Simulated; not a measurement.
# GeS2: further runs on the relaxed cell

Aim: for GeS2, relax it again with other functionals.

Method: DFT PBE, scalar-relativistic, plane waves, PAW.

4 further runs of the same task are left out: 1 that didn't finish, 3 set aside as unsound or not needed.

## Step 1: The starting structure

The structure is tetragonal, space group I-42d (No. 122). The conventional cell has a = 5.793 Å, b = 5.793 Å, c = 9.109 Å, α = 90.00°, β = 90.00°, γ = 90.00°. Ge (site symmetry -4) has 4 S at 2.25 Å as nearest neighbours. Around S (site symmetry 2) lie 2 Ge at 2.25 Å.

As a file:

```
CELL_PARAMETERS angstrom
-2.89634 2.89634 4.55457
2.89634 -2.89634 4.55457
2.89634 2.89634 -4.55457
ATOMIC_POSITIONS crystal
Ge 0.00000 0.00000 0.00000
Ge 0.75000 0.25000 0.50000
S 0.37500 0.34889 0.47389
S 0.65111 0.12500 0.02611
S 0.87500 0.90111 0.52611
S 0.09889 0.62500 0.97389
```

This cell was relaxed beforehand with the same method: volume 25.47 Å³/atom, gap on the mesh 2.53 eV.

## Step 2: Relaxing with PBEsol

Contents of input.yaml:

```yaml
crystal:
  lattice:
    - [-2.8963446075, 2.8963446075, 4.5545655771]
    - [2.8963446075, -2.8963446075, 4.5545655771]
    - [2.8963446075, 2.8963446075, -4.5545655771]
  atoms:
    - { symbol: Ge, position: [0.0, 0.0, 0.0] }
    - { symbol: Ge, position: [0.75, 0.25, 0.5] }
    - { symbol: S, position: [0.375, 0.3488863062, 0.4738863062] }
    - { symbol: S, position: [0.6511136938, 0.125, 0.0261136938] }
    - { symbol: S, position: [0.875, 0.9011136938, 0.5261136938] }
    - { symbol: S, position: [0.0988863062, 0.625, 0.9738863062] }
basis:
  ecutwfc: 420
kpoints:
  mp_grid: { grid: [6, 6, 6] }
hamiltonian:
  xc: pbesol
scf:
  occupations: { method: gaussian, width: 0.02 }
output:
  forces: true
  stress: true
  eigenvalues: true
relax:
  adjacent_minimum: "off"
  f_tol: 0.005
  max_steps: 50
  cell: { stress_tol: 0.05 }
```

Launch:

```sh
$ dft run input.yaml --threads 1 --pin off --max-ram 2560MiB --backend cpu --events-out ev --progress --plain --runs-dir out
```

Output:

```text
Warning: RAYON_NUM_THREADS=1 ignored (pool sized by the plan → 1); use --threads N
Engine: dft, aarch64-unknown-linux-gnu
Pseudopotentials: kind: paw
Pseudopotential: Ge, paw, valence charge 14, recommended cutoff 420 eV (normal), Ge.paw
Pseudopotential: S, paw, valence charge 6, recommended cutoff 420 eV (normal), S.paw
Functional definition: PBEsol
  exchange = pbesol_x
  correlation = pbesol_c
Crystal: 6 atoms, lattice volume = 152.830 Å³
Basis set: ecut = 420 eV, 2975 PW (Γ), exchange–correlation on 90×90×90 points (8 copies of the dense FFT grid, shifted against one another)
Bands: 32, of which v1, the nominal top of the filled ones, is band 26 counted from 1 (25 counted from 0)
Symmetry: 8 space group operations
Space group: I-42d (ITA 122), of the structure as read, at distance tolerance 5.3e-5 Å
k-points: 30 of 216 (time reversal used)
Non-local potential: Ge, projectors of the file, l = 0: 2, l = 1: 2, l = 2: 3, l = 3: 1
Non-local potential: S, projectors of the file, l = 0: 2, l = 1: 2, l = 2: 2
PAW form: soft (Blöchl's): semilocal exchange-correlation on the pseudo side does not see the compensation charge
PAW frozen core: Ge, regenerated for the run's functional, and the local potential with it (the file was generated under x = pbe(κ = 0.804, μ = 0.2195149727645171), c = pbe(β = 0.06672455060314922))
PAW frozen core: S, regenerated for the run's functional, and the local potential with it (the file was generated under x = pbe(κ = 0.804, μ = 0.2195149727645171), c = pbe(β = 0.06672455060314922))
PAW one-centre angular grid: Ge, 590 points (default); XC on 64 Gauss nodes
PAW one-centre angular grid: S, 110 points (default); XC on 64 Gauss nodes
Initial density: superposition of atomic densities (neutral atoms: chi_scale 0, normalization atom), corrected by the library's trained network
Initial wavefunctions: pseudopotential atomic-orbital guess
Functional: x = pbesol(κ = 0.804, μ = 0.12345679012345678), c = pbesol(β = 0.046)
SCF iter   1: F=—  HF=-12048.475961 eV  |F-HF|=—  |Δ(HF+E_count)|=         —  Δρ=4.05e-3  dr2=4.18e-2  ethr=1.77e-3  ⟨swp⟩=7.1  Hψ=4372  notcnv=0
preconditioner: auto → Resta (q_TF=auto, 2.280 Å⁻¹)  ε∞=4.3  [insulator: Δε(μ)=2.429 eV  Ē_g=9.319 eV  σ=0.020 eV  W_gap=1.00  n_scr=26 (ndim 8)  ℏωp=17.0 eV  f_vac=0.077  D(μ)=0.00/eV (n_scr^D=0)  ε∞_Penn≈4.3]
SCF iter   2: F=—  HF=-12048.464029 eV  |F-HF|=—  |Δ(HF+E_count)|=   1.19e-2  Δρ=1.68e-3  dr2=5.58e-3  ethr=8.03e-5  ⟨swp⟩=3.0  Hψ=1758  notcnv=0  defer=47
SCF iter   3: F=—  HF=-12048.463425 eV  |F-HF|=—  |Δ(HF+E_count)|=   6.03e-4  Δρ=5.35e-4  dr2=4.33e-4  ethr=1.07e-5  ⟨swp⟩=2.0  Hψ=1825  notcnv=0  defer=47
SCF iter   4: F=—  HF=-12048.463362 eV  |F-HF|=—  |Δ(HF+E_count)|=   6.37e-5  Δρ=2.78e-4  dr2=1.58e-4  ethr=8.33e-7  ⟨swp⟩=2.1  Hψ=1434  notcnv=0  defer=47
SCF iter   5: F=—  HF=-12048.463470 eV  |F-HF|=—  |Δ(HF+E_count)|=   1.08e-4  Δρ=6.84e-5  dr2=6.81e-6  ethr=3.04e-7  ⟨swp⟩=2.6  Hψ=1494  notcnv=0  defer=47
SCF iter   6: F=—  HF=-12048.463528 eV  |F-HF|=—  |Δ(HF+E_count)|=   5.84e-5  Δρ=1.33e-5  dr2=2.88e-7  ethr=1.31e-8  ⟨swp⟩=2.0  Hψ=1693  notcnv=0  defer=47
SCF iter   7: F=-12048.463529 eV  HF=-12048.463529 eV  |F-HF|=5.03e-9  |Δ(HF+E_count)|=   6.98e-7  Δρ=4.12e-6  dr2=2.11e-8  ethr=1.92e-10  ⟨swp⟩=9.2  Hψ=3967  notcnv=0
SCF 1 converged in 7 iterations: F = -12048.463529 eV  dr2 = 2.11e-8
relax step   1: F+E_penalty+E_count = -12048.46352906 eV  Δ(F+E_penalty+E_count) = +0.000e0 eV  max|allowed force component| = 1.615e-1 eV/Å  Δτ_max = 0.0000 Å  P = -2.153 GPa  Ω = 152.830 Å³  (7 SCF iters, dr2 threshold 1.00e-7 eV, accepted)
Crystal: 6 atoms, lattice volume = 143.006 Å³
Basis set: ecut = 420 eV, 2791 PW (Γ), exchange–correlation on 90×90×90 points (8 copies of the dense FFT grid, shifted against one another)
Initial density: handed on by an earlier stage of this run
Initial wavefunctions: those handed on with the density
iter 1 solved again at ethr=3.54e-5 eV; its pass at ethr=3.10e-3 eV (dr2=1.84e-2 eV) is discarded
SCF iter   1: F=—  HF=-12048.527455 eV  |F-HF|=—  |Δ(HF+E_count)|=         —  Δρ=4.10e-3  dr2=1.83e-2  ethr=3.54e-5  ⟨swp⟩=2.0  Hψ=5091  notcnv=0
preconditioner: auto → Resta (q_TF=auto, 2.305 Å⁻¹)  ε∞=4.4  [insulator: Δε(μ)=2.388 eV  Ē_g=9.486 eV  σ=0.020 eV  W_gap=1.00  n_scr=26 (ndim 8)  ℏωp=17.6 eV  f_vac=0.020  D(μ)=0.00/eV (n_scr^D=0)  ε∞_Penn≈4.4]
SCF iter   2: F=—  HF=-12048.523693 eV  |F-HF|=—  |Δ(HF+E_count)|=   3.76e-3  Δρ=2.25e-3  dr2=5.65e-3  ethr=3.52e-5  ⟨swp⟩=2.0  Hψ=1058  notcnv=0
SCF iter   3: F=—  HF=-12048.522615 eV  |F-HF|=—  |Δ(HF+E_count)|=   1.08e-3  Δρ=3.83e-4  dr2=2.12e-4  ethr=1.09e-5  ⟨swp⟩=2.7  Hψ=1812  notcnv=0
SCF iter   4: F=—  HF=-12048.522574 eV  |F-HF|=—  |Δ(HF+E_count)|=   4.04e-5  Δρ=1.75e-4  dr2=4.18e-5  ethr=4.08e-7  ⟨swp⟩=2.0  Hψ=1612  notcnv=0
SCF iter   5: F=—  HF=-12048.522615 eV  |F-HF|=—  |Δ(HF+E_count)|=   4.03e-5  Δρ=3.69e-5  dr2=2.79e-6  ethr=8.04e-8  ⟨swp⟩=2.8  Hψ=1673  notcnv=0
SCF iter   6: F=-12048.522619 eV  HF=-12048.522619 eV  |F-HF|=1.64e-7  |Δ(HF+E_count)|=   4.65e-6  Δρ=7.89e-6  dr2=1.02e-7  ethr=1.15e-9  ⟨swp⟩=5.9  Hψ=3782  notcnv=0
SCF 2 converged in 6 iterations: F = -12048.522619 eV  dr2 = 1.02e-7
relax step   2: F+E_penalty+E_count = -12048.52261941 eV  Δ(F+E_penalty+E_count) = -5.909e-2 eV  max|allowed force component| = 7.449e-2 eV/Å  Δτ_max = 0.0580 Å  P = -0.553 GPa  Ω = 143.006 Å³  energy of the carried Pulay correction = +8.784e-4 eV  (6 SCF iters, dr2 threshold 6.00e-7 eV, accepted)
Crystal: 6 atoms, lattice volume = 141.248 Å³
Basis set: ecut = 420 eV, 2759 PW (Γ), exchange–correlation on 90×90×90 points (8 copies of the dense FFT grid, shifted against one another)
iter 1 solved again at ethr=1.48e-6 eV; its pass at ethr=3.10e-3 eV (dr2=7.72e-4 eV) is discarded
SCF iter   1: F=—  HF=-12048.525569 eV  |F-HF|=—  |Δ(HF+E_count)|=         —  Δρ=7.27e-4  dr2=7.95e-4  ethr=1.48e-6  ⟨swp⟩=2.0  Hψ=4895  notcnv=0
preconditioner: auto → Resta (q_TF=auto, 2.310 Å⁻¹)  ε∞=4.4  [insulator: Δε(μ)=2.393 eV  Ē_g=9.536 eV  σ=0.020 eV  W_gap=1.00  n_scr=26 (ndim 8)  ℏωp=17.7 eV  f_vac=0.019  D(μ)=0.00/eV (n_scr^D=0)  ε∞_Penn≈4.4]
SCF iter   2: F=—  HF=-12048.525387 eV  |F-HF|=—  |Δ(HF+E_count)|=   1.82e-4  Δρ=3.83e-4  dr2=2.35e-4  ethr=1.48e-6  ⟨swp⟩=2.0  Hψ=1428  notcnv=0
SCF iter   3: F=—  HF=-12048.525398 eV  |F-HF|=—  |Δ(HF+E_count)|=   1.08e-5  Δρ=7.18e-5  dr2=8.99e-6  ethr=4.53e-7  ⟨swp⟩=2.1  Hψ=1418  notcnv=0
SCF iter   4: F=—  HF=-12048.525399 eV  |F-HF|=—  |Δ(HF+E_count)|=   2.66e-7  Δρ=3.27e-5  dr2=1.69e-6  ethr=1.73e-8  ⟨swp⟩=2.0  Hψ=1621  notcnv=0
SCF iter   5: F=-12048.525400 eV  HF=-12048.525400 eV  |F-HF|=2.89e-7  |Δ(HF+E_count)|=   1.30e-6  Δρ=1.06e-5  dr2=1.65e-7  ethr=1.15e-9  ⟨swp⟩=5.1  Hψ=3743  notcnv=0
SCF 3 converged in 5 iterations: F = -12048.525400 eV  dr2 = 1.65e-7
relax step   3: F+E_penalty+E_count = -12048.52540012 eV  Δ(F+E_penalty+E_count) = -2.781e-3 eV  max|allowed force component| = 1.373e-2 eV/Å  Δτ_max = 0.0060 Å  P = +0.095 GPa  Ω = 141.248 Å³  energy of the carried Pulay correction = +1.042e-3 eV  (5 SCF iters, dr2 threshold 6.00e-7 eV, accepted)
Crystal: 6 atoms, lattice volume = 141.246 Å³
Basis set: ecut = 420 eV, 2743 PW (Γ), exchange–correlation on 90×90×90 points (8 copies of the dense FFT grid, shifted against one another)
iter 1 solved again at ethr=6.43e-8 eV; its pass at ethr=3.10e-3 eV (dr2=3.35e-5 eV) is discarded
SCF iter   1: F=—  HF=-12048.525782 eV  |F-HF|=—  |Δ(HF+E_count)|=         —  Δρ=2.12e-4  dr2=4.36e-5  ethr=6.43e-8  ⟨swp⟩=3.0  Hψ=5246  notcnv=0
preconditioner: auto → Resta (q_TF=auto, 2.310 Å⁻¹)  ε∞=4.4  [insulator: Δε(μ)=2.387 eV  Ē_g=9.532 eV  σ=0.020 eV  W_gap=1.00  n_scr=26 (ndim 8)  ℏωp=17.7 eV  f_vac=0.019  D(μ)=0.00/eV (n_scr^D=0)  ε∞_Penn≈4.4]
SCF iter   2: F=—  HF=-12048.525784 eV  |F-HF|=—  |Δ(HF+E_count)|=   1.66e-6  Δρ=1.17e-4  dr2=1.36e-5  ethr=6.43e-8  ⟨swp⟩=1.0  Hψ=960  notcnv=0
SCF iter   3: F=—  HF=-12048.525784 eV  |F-HF|=—  |Δ(HF+E_count)|=   1.90e-8  Δρ=1.79e-5  dr2=4.60e-7  ethr=2.62e-8  ⟨swp⟩=2.4  Hψ=1442  notcnv=0
SCF iter   4: F=—  HF=-12048.525784 eV  |F-HF|=—  |Δ(HF+E_count)|=   9.22e-8  Δρ=8.42e-6  dr2=9.91e-8  ethr=1.66e-10  ⟨swp⟩=5.5  Hψ=3816  notcnv=0
SCF iter   5: F=-12048.525784 eV  HF=-12048.525784 eV  |F-HF|=1.86e-8  |Δ(HF+E_count)|=   4.79e-8  Δρ=2.77e-6  dr2=1.34e-8  ethr=1.66e-10  ⟨swp⟩=4.1  Hψ=3098  notcnv=0
SCF 4 converged in 5 iterations: F = -12048.525784 eV  dr2 = 1.34e-8
relax step   4: F+E_penalty+E_count = -12048.52578426 eV  Δ(F+E_penalty+E_count) = -3.841e-4 eV  max|allowed force component| = 7.893e-3 eV/Å  Δτ_max = 0.0022 Å  P = +0.050 GPa  Ω = 141.246 Å³  energy of the carried Pulay correction = +1.042e-3 eV  (5 SCF iters, dr2 threshold 8.65e-8 eV, accepted)
Crystal: 6 atoms, lattice volume = 141.006 Å³
Basis set: ecut = 420 eV, 2711 PW (Γ), exchange–correlation on 90×90×90 points (8 copies of the dense FFT grid, shifted against one another)
iter 1 solved again at ethr=5.07e-7 eV; its pass at ethr=3.10e-3 eV (dr2=2.64e-4 eV) is discarded
SCF iter   1: F=—  HF=-12048.526370 eV  |F-HF|=—  |Δ(HF+E_count)|=         —  Δρ=6.27e-4  dr2=3.59e-4  ethr=5.07e-7  ⟨swp⟩=3.0  Hψ=5322  notcnv=0
preconditioner: auto → Resta (q_TF=auto, 2.310 Å⁻¹)  ε∞=4.4  [insulator: Δε(μ)=2.371 eV  Ē_g=9.529 eV  σ=0.020 eV  W_gap=1.00  n_scr=26 (ndim 8)  ℏωp=17.7 eV  f_vac=0.016  D(μ)=0.00/eV (n_scr^D=0)  ε∞_Penn≈4.4]
SCF iter   2: F=—  HF=-12048.526330 eV  |F-HF|=—  |Δ(HF+E_count)|=   4.02e-5  Δρ=3.43e-4  dr2=1.12e-4  ethr=5.07e-7  ⟨swp⟩=1.0  Hψ=960  notcnv=0
SCF iter   3: F=—  HF=-12048.526326 eV  |F-HF|=—  |Δ(HF+E_count)|=   3.43e-6  Δρ=4.58e-5  dr2=3.24e-6  ethr=2.16e-7  ⟨swp⟩=2.0  Hψ=1440  notcnv=0
SCF iter   4: F=—  HF=-12048.526385 eV  |F-HF|=—  |Δ(HF+E_count)|=   5.92e-5  Δρ=2.10e-5  dr2=6.01e-7  ethr=6.23e-9  ⟨swp⟩=2.0  Hψ=1737  notcnv=0
SCF iter   5: F=—  HF=-12048.526386 eV  |F-HF|=—  |Δ(HF+E_count)|=   2.20e-7  Δρ=7.45e-6  dr2=7.89e-8  ethr=1.16e-9  ⟨swp⟩=2.0  Hψ=1689  notcnv=0
SCF iter   6: F=-12048.526386 eV  HF=-12048.526386 eV  |F-HF|=1.27e-8  |Δ(HF+E_count)|=   1.11e-7  Δρ=2.06e-6  dr2=6.23e-9  ethr=7.68e-11  ⟨swp⟩=4.0  Hψ=3120  notcnv=0
SCF 5 converged in 6 iterations: F = -12048.526386 eV  dr2 = 6.23e-9
relax step   5: F+E_penalty+E_count = -12048.52638570 eV  Δ(F+E_penalty+E_count) = -6.014e-4 eV  max|allowed force component| = 6.738e-4 eV/Å  Δτ_max = 0.0070 Å  P = +0.001 GPa  Ω = 141.006 Å³  energy of the carried Pulay correction = +1.064e-3 eV  (6 SCF iters, dr2 threshold 3.99e-8 eV, accepted)
Crystal: 6 atoms, lattice volume = 140.840 Å³
iter 1 solved again at ethr=9.96e-8 eV; its pass at ethr=3.10e-3 eV (dr2=5.18e-5 eV) is discarded
SCF iter   1: F=—  HF=-12048.526412 eV  |F-HF|=—  |Δ(HF+E_count)|=         —  Δρ=2.81e-4  dr2=7.11e-5  ethr=9.96e-8  ⟨swp⟩=3.0  Hψ=5257  notcnv=0
preconditioner: auto → Resta (q_TF=auto, 2.311 Å⁻¹)  ε∞=4.5  [insulator: Δε(μ)=2.365 eV  Ē_g=9.529 eV  σ=0.020 eV  W_gap=1.00  n_scr=26 (ndim 8)  ℏωp=17.7 eV  f_vac=0.015  D(μ)=0.00/eV (n_scr^D=0)  ε∞_Penn≈4.5]
SCF iter   2: F=—  HF=-12048.526410 eV  |F-HF|=—  |Δ(HF+E_count)|=   2.13e-6  Δρ=1.54e-4  dr2=2.26e-5  ethr=9.96e-8  ⟨swp⟩=1.0  Hψ=960  notcnv=0
SCF iter   3: F=—  HF=-12048.526409 eV  |F-HF|=—  |Δ(HF+E_count)|=   6.73e-7  Δρ=1.94e-5  dr2=5.66e-7  ethr=4.35e-8  ⟨swp⟩=2.0  Hψ=1440  notcnv=0
SCF iter   4: F=—  HF=-12048.526460 eV  |F-HF|=—  |Δ(HF+E_count)|=   5.11e-5  Δρ=8.70e-6  dr2=1.08e-7  ethr=1.09e-9  ⟨swp⟩=2.0  Hψ=1739  notcnv=0
SCF iter   5: F=—  HF=-12048.526460 eV  |F-HF|=—  |Δ(HF+E_count)|=   4.16e-8  Δρ=3.12e-6  dr2=1.32e-8  ethr=2.09e-10  ⟨swp⟩=2.0  Hψ=1718  notcnv=0
SCF iter   6: F=—  HF=-12048.526460 eV  |F-HF|=—  |Δ(HF+E_count)|=   1.62e-8  Δρ=9.34e-7  dr2=1.19e-9  ethr=2.54e-11  ⟨swp⟩=2.0  Hψ=1737  notcnv=0
SCF iter   7: F=-12048.526460 eV  HF=-12048.526460 eV  |F-HF|=3.27e-11  |Δ(HF+E_count)|=   2.70e-9  Δρ=1.09e-7  dr2=1.69e-11  ethr=1.00e-12  ⟨swp⟩=3.0  Hψ=4068  notcnv=0
SCF 6 converged in 7 iterations: F = -12048.526460 eV  dr2 = 1.69e-11
relax step   6: F+E_penalty+E_count = -12048.52646020 eV  Δ(F+E_penalty+E_count) = -7.450e-5 eV  max|allowed force component| = 2.661e-4 eV/Å  Δτ_max = 0.0033 Å  P = -0.001 GPa  Ω = 140.840 Å³  energy of the carried Pulay correction = +1.080e-3 eV  (7 SCF iters, accepted)
Initial wavefunctions: pseudopotential atomic-orbital guess (no wavefunctions were taken with the density)
iter 1 solved again at ethr=2.01e-7 eV; its pass at ethr=3.10e-3 eV (dr2=1.05e-4 eV) is discarded
SCF iter   1: F=—  HF=-12048.525317 eV  |F-HF|=—  |Δ(HF+E_count)|=         —  Δρ=3.95e-5  dr2=4.14e-7  ethr=2.01e-7  ⟨swp⟩=3.8  Hψ=7269  notcnv=0
preconditioner: auto → Resta (q_TF=auto, 2.311 Å⁻¹)  ε∞=4.5  [insulator: Δε(μ)=2.366 eV  Ē_g=9.529 eV  σ=0.020 eV  W_gap=1.00  n_scr=26 (ndim 8)  ℏωp=17.7 eV  f_vac=0.016  D(μ)=0.00/eV (n_scr^D=0)  ε∞_Penn≈4.5]
SCF iter   2: F=—  HF=-12048.525396 eV  |F-HF|=—  |Δ(HF+E_count)|=   7.88e-5  Δρ=3.18e-5  dr2=5.90e-7  ethr=7.95e-10  ⟨swp⟩=2.0  Hψ=1649  notcnv=0
SCF iter   3: F=—  HF=-12048.525396 eV  |F-HF|=—  |Δ(HF+E_count)|=   2.11e-7  Δρ=1.03e-5  dr2=5.34e-8  ethr=7.95e-10  ⟨swp⟩=2.4  Hψ=1749  notcnv=0
SCF iter   4: F=—  HF=-12048.525396 eV  |F-HF|=—  |Δ(HF+E_count)|=   1.77e-8  Δρ=1.17e-6  dr2=1.04e-9  ethr=1.03e-10  ⟨swp⟩=2.1  Hψ=1443  notcnv=0
SCF iter   5: F=—  HF=-12048.525396 eV  |F-HF|=—  |Δ(HF+E_count)|=  7.99e-10  Δρ=2.93e-7  dr2=7.21e-11  ethr=2.00e-12  ⟨swp⟩=2.0  Hψ=1655  notcnv=0
SCF iter   6: F=-12048.525396 eV  HF=-12048.525396 eV  |F-HF|=1.82e-12  |Δ(HF+E_count)|=  9.28e-11  Δρ=4.55e-8  dr2=1.05e-12  ethr=1.00e-12  ⟨swp⟩=4.0  Hψ=3414  notcnv=0
SCF 7 converged in 6 iterations: F = -12048.525396 eV  dr2 = 1.05e-12
relax step   7: F+E_penalty+E_count = -12048.52539604 eV  Δ(F+E_penalty+E_count) = +1.064e-3 eV  max|allowed force component| = 9.502e-5 eV/Å  Δτ_max = 0.0000 Å  P = -0.000 GPa  Ω = 140.840 Å³  stress off target by 8.09e-4 GPa  SCF on the basis re-selected at this cell (its energy is not comparable with the rows above)  (6 SCF iters)
basis re-selected at this cell: Δ(F+E_penalty+E_count) = +1.064e-3 eV, ΔP = +0.001 GPa vs the last step (what re-selecting the basis moved, of the pressure what is left beyond the Pulay correction that the steps carried, after the strain that the cell walked since its last selection, with what the two solves' SCF thresholds leave and, on support functions, any second-order correction that the steps lacked; it is no measure of the basis error at this ecutwfc). This SCF's stress stands 8.09e-4 GPa from its target on what of the cell is left free (relax.cell.stress_tol is 5.00e-2 GPa) and its largest allowed force component is 9.50e-5 eV/Å (relax.f_tol is 5.00e-3 eV/Å): within both
SCF converged after 6 iterations
Free energy (F): -12048.525396 eV
Harris-Foulkes:  -12048.525396 eV  (|F-HF|=1.82e-12)
Internal energy: -12048.525396 eV  (E = F + TS)
E sigma→0 (E₀):  -12048.525396 eV
Fermi energy:    5.499262 eV
--- Per-component energies (eV) ---
  E_band       = -435.238716
  E_kinetic    = 645.582357
  E_local      = -6556.854532  (includes V_loc(G=0)·N_el)
  E_nonlocal   = 960.733877
  E_hartree    = 2821.878558
  E_xc         = -531.386293
  E_vxc        = -474.985360  (∫ρ·V_xc dr)
  E_paw        = -6299.187959  (= ΣΔE_a)
  E_vpaw       = -653.472759  (= ΣTr[D̂ρ^β])
  E_aug_tail   = 0.000635  (compensation charges beyond the density's cutoff)
  E_ewald      = -3091.375708
  E_core_change = 2.083670  (= ΣΔE_core)
  E_smearing   = -0.000000  (= −TS)
  E_closure    = -0.000000  (closes the sum)
  Σ components = -12048.525396   (vs F -12048.525396, Δ=0.00e0)
--- Forces (eV/Å), atoms counted from 1 ---
  atom   1  Ge    -0.00000000     0.00000000    -0.00000000
  atom   2  Ge    -0.00000000     0.00000000    -0.00000000
  atom   3  S     -0.00009502    -0.00000000    -0.00000000
  atom   4  S     -0.00000000     0.00009502     0.00000000
  atom   5  S      0.00009502     0.00000000     0.00000000
  atom   6  S     -0.00000000    -0.00009502     0.00000000
  max |Σ_I F_I| component: 8.30e-17 eV/Å
--- Stress (GPa, compression-positive) ---
       -0.000773      -0.000000      -0.000000
       -0.000000      -0.000773      -0.000000
        0.000000      -0.000000       0.000809
  P = ⅓ Tr σ = -0.0002 GPa (-0.002 kbar)
--- Band table (eV; the first three rows and the last of 30) ---
  k-point 0: bands = ["-20.1471", "-20.1327", "-20.1327", "-20.1276", "-20.1106", "-20.1106", "-20.0839", "-20.0838", "-20.0758", "-20.0737", "-9.9492", "-7.4814", "-7.4814", "-7.0044", "-4.7039", "-0.8936", "-0.3778", "-0.3778", "0.5117", "0.9970", "2.5078", "2.5897", "2.5897", "3.9606", "3.9606", "4.3163", "6.8803", "7.2923", "7.3508", "9.5470", "9.5470", "10.1714"]
  k-point 1: bands = ["-20.1465", "-20.1344", "-20.1311", "-20.1262", "-20.1121", "-20.1119", "-20.0832", "-20.0827", "-20.0763", "-20.0741", "-9.8089", "-7.7317", "-7.5288", "-7.0871", "-4.4277", "-1.4966", "-0.2549", "0.2241", "0.7597", "0.8974", "2.6216", "2.6534", "2.7424", "3.4548", "3.8779", "4.0272", "7.2947", "7.3804", "7.9301", "9.3143", "9.6516", "10.2224"]
  k-point 2: bands = ["-20.1446", "-20.1377", "-20.1270", "-20.1235", "-20.1156", "-20.1155", "-20.0817", "-20.0799", "-20.0777", "-20.0751", "-9.4168", "-8.2600", "-7.5901", "-7.3156", "-3.8041", "-2.2788", "0.1582", "0.6740", "0.7114", "1.3643", "2.1082", "2.7481", "3.2316", "3.4618", "3.7792", "3.8792", "7.2426", "7.3080", "8.4327", "9.2116", "9.5231", "10.0055"]
  k-point 29: bands = ["-20.1372", "-20.1372", "-20.1355", "-20.1355", "-20.1074", "-20.1074", "-20.0826", "-20.0826", "-20.0762", "-20.0762", "-8.8771", "-8.8771", "-7.5789", "-7.5789", "-2.8257", "-2.8257", "0.4804", "0.4804", "2.0640", "2.0640", "2.2951", "2.2951", "2.4527", "2.4527", "3.9075", "3.9075", "6.6823", "6.6823", "7.6994", "7.6994", "9.5184", "9.5184"]
--- Relaxed structure (6 steps of the walk, 6 accepted, 1 SCFs on fresh bases) ---
  F+E_penalty+E_count = -12048.52539604 eV   max|allowed force component| = 9.502e-5 eV/Å   (the final SCF, on the basis selected at the relaxed cell)
  cell:  # Å, volume = 140.8404 Å³
    - [-2.797200987788412, 2.797200987788412, 4.500075394657283]
    - [2.797200987788412, -2.797200987788412, 4.500075394657283]
    - [2.797200987788412, 2.797200987788412, -4.500075394657283]
  atoms:
    - { symbol: Ge, position: [1.8716732975730815e-19, -1.8716732975730793e-19, 2.1666711874356403e-34] }
    - { symbol: Ge, position: [0.75, 0.24999999999999997, 0.49999999999999994] }
    - { symbol: S, position: [0.375, 0.3620702741458992, 0.4870702741458992] }
    - { symbol: S, position: [0.6379297258541007, 0.125, 0.012929725854100793] }
    - { symbol: S, position: [0.875, 0.8879297258541008, 0.5129297258541007] }
    - { symbol: S, position: [0.11207027414589923, 0.625, 0.9870702741458992] }
```

It took 90 s on 1 thread of Arm Neoverse V1, shared host; peak memory 0.43 GiB.

Step by step:

| step | energy from step 1 (eV/cell) | largest force component (eV/Å) | pressure (GPa) | volume (Å³) |
| --- | --- | --- | --- | --- |
| 1 | 0.0000 | 0.1615 | -2.15 | 152.83 |
| 2 | -0.0591 | 0.0745 | -0.55 | 143.01 |
| 3 | -0.0619 | 0.0137 | 0.09 | 141.25 |
| 4 | -0.0623 | 0.0079 | 0.05 | 141.25 |
| 5 | -0.0629 | 0.0007 | 0.00 | 141.01 |
| 6 | -0.0629 | 0.0003 | 0.00 | 140.84 |
| 7 | -0.0619 | 0.0001 | 0.00 | 140.84 |

Step 1 is the start. Step 7 repeats the geometry before it on a plane-wave basis chosen anew for that cell, so its energy need not be comparable with the rows above.

Lengths and angles in the start's conventional setting:

|  | before | after | change |
| --- | --- | --- | --- |
| a (Å) | 5.793 | 5.594 | -3.4 % |
| b (Å) | 5.793 | 5.594 | -3.4 % |
| c (Å) | 9.109 | 9.000 | -1.2 % |
| volume (Å³/atom) | 25.47 | 23.47 | -7.8 % |
| shortest distance (Å) | 2.253 | 2.232 | -0.9 % |
| space group (0.01 Å) | I-42d | I-42d | same |

Forces and stress were held to the start's 8 operations: a distortion of lower symmetry was not tested.

(Part 1 of 2 ends here.)
